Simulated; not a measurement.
Cu3Pt: the effect of functional

The system is Cu3Pt.

```
CELL_PARAMETERS angstrom
3.73457 0.00000 0.00000
0.00000 3.73457 0.00000
0.00000 0.00000 3.73457
ATOMIC_POSITIONS crystal
Pt 0.00000 0.00000 0.00000
Cu 0.50000 0.50000 0.00000
Cu 0.50000 0.00000 0.50000
Cu 0.00000 0.50000 0.50000
```

The cell isn't the ideal one: volume scaled by 1.02.

Alike in all runs:

- Program: an electronic-structure code
- Task: single point
- Potentials or basis: built-in PAW
- k mesh: 7 × 7 × 7
- Occupations: fermi-dirac, width 0.05 eV
- Spin: no spin polarisation

```csv
functional,cutoff,pressure (GPa)
LDA,420 eV (not typed: the program's choice for these potentials),-14.9
PBEsol,420 eV (not typed: the program's choice for these potentials),-9.2
r2SCAN,500 eV (not typed: the program's choice for these potentials),?
```

**Question.** What does the run with functional r2SCAN give?

**Answer.** Pressure -6.7 GPa.

Caveats: the PAW data sets come from PBE, with cores solved anew for the run's functional, which leaves a small shift of forces and pressure.

Wall time of the runs with 4 atoms in the input: PBEsol single point, 3 s; LDA single point, 3 s; r2SCAN single point, 5.3 s. They ran on one thread of Intel Xeon at 2.3 GHz. This isn't a like-for-like benchmark. The hosts were shared, and the program was a development build.
